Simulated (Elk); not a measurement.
# GaAs under changes of volume

One of the cells (22.742 Å³/atom); the others are scaled copies at fixed shape and fractional positions:

```
As Ga
1.0
     3.99359    0.00000    0.00000
    -1.99680    3.45855    0.00000
     0.00000    0.00000    6.58611
As Ga
2 2
Direct
  0.66667 0.33333 0.87402
  0.33333 0.66667 0.37402
  0.66667 0.33333 0.49998
  0.33333 0.66667 0.99998
```

Measurements of this composition are mostly on another form, of space group No. 216.

| Quantity | Value |
| --- | --- |
| Program | Elk 11.2.3 (patched build) |
| Functional | PBEsol |
| Potentials or basis | APW+lo converged |
| rgkmax | 10 |
| k mesh | 8 × 8 × 4 |
| Occupations | fermi-dirac, width 0.05 eV |
| Spin | no spin polarisation |

```tsv
volume (Å³/atom)	energy over the lowest point (meV/atom)	gap on the mesh (eV)	largest force (eV/Å)
21.377	?	?	?
21.832	6.63	0.71	0.022
22.287	1.16	0.55	0.014
22.742	0.00	0.40	0.007
23.197	2.71	0.26	0.001
23.652	8.84	0.12	0.003
```

Task: What does the run at 21.377 Å³/atom give?

Result: Energy over the lowest point 16.94 meV/atom; gap on the mesh 0.78 eV; largest force 0.030 eV/Å.

Worked out: A Birch-Murnaghan fit of order 3 (a polynomial in V^(-2/3)) to the other rows has its minimum at 22.64 Å³/atom with B0 = V·E''(V) = 69 GPa and B' = 4.7 at fixed shape and positions, which overstates the stiffness. It gives 16.96 meV/atom at 21.377 Å³/atom, against the run's 16.94. A straight line through the other rows of the gap, of slope -7.35 eV per unit of ln V (its deformation potential), extrapolates to 0.86 eV, against the run's 0.78.

Energies are extrapolated to zero smearing.

Caveats: forces at this basis size can be off by some per cent; some core charge leaks from the spheres.

A mesh can miss the band edges. Spin-orbit coupling on As, Ga is left out.

Time and hardware: 6 timed runs behind this (PBEsol equation of state; inputs of 4 atoms) took 12 to 17 min of wall time each (median 14 min), on 4 threads of Arm Neoverse V1. Launch command: `OMP_NUM_THREADS=4 elk`. The hosts were shared, so the times are rough.
